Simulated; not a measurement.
A short bond in ZrSeS

```xyz
3
Lattice="3.7500 0.0000 0.0000 -1.8750 3.2476 0.0000 0.0000 0.0000 6.2348" Properties=species:S:1:pos:R:3 pbc="T T T"
Zr    0.0000    0.0000    0.0780
Se    1.8750    1.0825    4.6972
S     0.0000    2.1651    1.4596
```

The cell is Materials Project entry mp-1215215, used as a structure alone.

Its shortest bond, of 2.568 Å between atom 1 (Zr) and the nearest image of atom 3 (S), is scaled by moving both atoms along it, with the cell held and the other atoms too. The force apart is half the difference of the two atoms' forces along the bond; it holds the pull and push of their other neighbours too.

All numbers are PBE results (scalar-relativistic) from the program, with a Γ-centred 7×7×4 k mesh, Fermi–Dirac smearing of 0.03 eV, no spin polarisation. Methods: LAPW: all electrons, basis error target 1 meV/atom; PAW: frozen-core files, cutoff 420 eV.

Energies are extrapolated to zero smearing and count from the unscaled cell; pressure is positive in compression; gaps take the mesh and a band path. No temperature or zero-point motion is included.

| bond (Å) | force apart (eV/Å) | P LAPW (GPa) | ΔE LAPW (eV/atom) | P PAW − LAPW (GPa) | ΔE PAW − LAPW (meV/atom) | force PAW − LAPW (eV/Å) |
| --- | --- | --- | --- | --- | --- | --- |
| 2.568 | -0.02 | 0.54 | 0.000 | -0.01 | 0.0 | -0.001 |
| 2.106 | 7.11 | 9.88 | ? | -0.01 | -0.3 | 0.003 |
| 1.952 | ? | 18.23 | 0.902 | 0.01 | 0.2 | 0.018 |

Question: Fill in "ΔE LAPW (eV/atom)" for the row "2.106".

Answer: 0.378.

Question: What belongs in the row "1.952", column "force apart (eV/Å)"?

Answer: 13.87.

Question: How do the Löwdin populations by LAPW change from the unscaled cell to the last row, on the two atoms of the bond?

Answer: Zr1 4d 2.71 → 2.99, S3 3s 1.77 → 1.67, S3 3p 4.61 → 4.45 electrons an atom. These are projections on the shells that the free atoms fill; 0.12 e a cell lies outside them at the start and 0.13 e at the end.

Run times: 6 timed runs behind this (inputs of 3 atoms) took 9.7 s to 2.8 min of wall time each (median 29 s), on one thread of Arm Neoverse V1. Launch command: `dft run input.yaml --threads 1 --pin off --max-ram 3072MiB --backend cpu --events-out ev --progress --plain --runs-dir out`. The hosts were shared, and the program was a development build.
